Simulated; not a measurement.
# TiO2 (P4_2/mnm): G0W0 quasiparticle calculation

How far does GW move the levels of TiO2 (P4_2/mnm)? The task is a G0W0 quasiparticle calculation, for TiO2 (P4_2/mnm).

All numbers are computed with an electronic-structure code through its Python package. Level of theory: G0W0 on DFT PBEsol, plane waves, PAW.

## Step 1: The system

Symmetry: P4_2/mnm, No. 136, tetragonal system. Conventional cell: a = 4.592 Å, b = 4.592 Å, c = 2.957 Å, α = 90.00°, β = 90.00°, γ = 90.00°. Ti (site symmetry mmm) is surrounded by 6 O at 1.95 to 1.98 Å. O (site symmetry m2m) has 3 Ti at 1.95 to 1.98 Å as nearest neighbours.

The script holds or builds the structure itself.

## Step 2: The script

The input, gw_tio2.py:

```python
"""Quasiparticle gap of TiO2 by G0W0."""

import logging
import sys

import dft as az

logging.basicConfig(stream=sys.stdout, format="%(levelname)s:%(name)s:%(message)s")
logger = logging.getLogger("run")
logger.setLevel(logging.INFO)


def main() -> None:
    system = (
        az.Lattice.of([4.5922, 0.0, 0.0], [0.0, 4.5922, 0.0], [0.0, 0.0, 2.9574])
        .atom("Ti", [0.0, 0.0, 0.0])
        .atom("Ti", [0.5, 0.5, 0.5])
        .atom("O", [0.30496, 0.30496, 0.0])
        .atom("O", [0.19504, 0.80496, 0.5])
        .atom("O", [0.69504, 0.69504, 0.0])
        .atom("O", [0.80496, 0.19504, 0.5])
    )

    calc = system.calculation()
    calc = calc.functional("PBEsol")
    calc = calc.basis(450)
    calc = calc.kpoints(spacing=0.53).occupations("fixed")
    calc = calc.gw(empty_bands=80, screening_cutoff=80, quasiparticle_bands=("v1", "c1"))
    events = []
    out = calc.session().plan().execute(on_event=events.append, runs_dir="gw_run")
    gw = next(e["data"] for e in events if e["event"] == "gw_qp")
    top = gw["frontier_bands"]["highest_filled_band"]
    logger.info(" k band    E_KS   Sigma_x  Sigma_c     Vxc      Z    E_QP (eV)")
    for qp in gw["qp"]:
        logger.info(f"{qp['ik']:2d} {qp['band']:4d} {qp['eps_ks_ev']:7.3f} {qp['sigma_x_ev']:9.3f} {qp['sigma_c_at_ks_ev']:8.3f} {qp['vxc_ev']:8.3f} {qp['z']:6.3f} {qp['e_qp_ev']:8.3f}")
    for key, label in (("eps_ks_ev", "Kohn-Sham"), ("e_qp_ev", "G0W0")):
        filled = max(qp[key] for qp in gw["qp"] if qp["band"] <= top)
        empty = min(qp[key] for qp in gw["qp"] if qp["band"] > top)
        logger.info(f"{label} gap on the mesh: {empty - filled:.3f} eV")
    print("static dielectric eigenvalues (RPA, this mesh):", [round(e, 3) for e in gw["screening"][0]["eps_tensor_eigenvalues"]])


if __name__ == "__main__":
    main()
```

## Step 3: The input behind the calls

The package turns the script's settings into the engine's input:

```yaml
crystal:
  lattice:
    - [4.5922, 0.0, 0.0]
    - [0.0, 4.5922, 0.0]
    - [0.0, 0.0, 2.9574]
  atoms:
    - { symbol: Ti, position: [0.0, 0.0, 0.0] }
    - { symbol: Ti, position: [0.5, 0.5, 0.5] }
    - { symbol: O, position: [0.30496, 0.30496, 0.0] }
    - { symbol: O, position: [0.19504, 0.80496, 0.5] }
    - { symbol: O, position: [0.69504, 0.69504, 0.0] }
    - { symbol: O, position: [0.80496, 0.19504, 0.5] }
basis:
  ecutwfc: 450.0
kpoints:
  mp_grid:
    kspacing: 0.53
hamiltonian:
  xc: pbesol
scf:
  occupations:
    method: fixed
gw:
  n_empty_bands: 80
  ecut_chi: 80.0
  qp_bands: [v1, c1]
```

## Step 4: Launch

Started as:

```
python gw_tio2.py
```

**Question.** What results will this script give? Wanted: free energy of the DFT start; gap on the mesh; quasiparticle gap.

As calculated:

```
                    quantity                               value
free energy of the DFT start  -7199.6172 eV (-1199.9362 eV/atom)
       gap on the mesh (DFT)                             1.86 eV
           quasiparticle gap                            3.469 eV
```

**Reading.** Against the measured gap of TiO2, 3.03 eV (direct; 1.6 K; quoted in “Shallow Valence Band of Rutile GeO2 and P-type Doping”, 2020, arxiv:2011.08928), the calculated 3.47 eV is off by +14.5 %. 3 values of this kind are on record in papers (3.02 to 3.05 eV); this one was drawn at random among those near their median. That is the quasiparticle gap on this mesh. On the mesh the gap is 1.86 eV; the true edges may lie between its points. Caveats:
- The run is spin-unpolarised.
- Energy and stress may still move on a finer k-point mesh.
- Mesh, empty bands and screening cutoff are small, so the quasiparticle gap isn't converged, and it is read on the mesh points alone.

**Sources of the measured values.**

From “Shallow Valence Band of Rutile GeO2 and P-type Doping”, 2020, arxiv:2011.08928, for a bulk crystal of TiO2 at 1.6 K: band gap 3.03 eV (direct).

Two timed runs behind this (inputs of 6 atoms) took 19 s of wall time each, on one thread of Arm Neoverse V2. The hosts were shared, so the times are rough. The program was a development build.
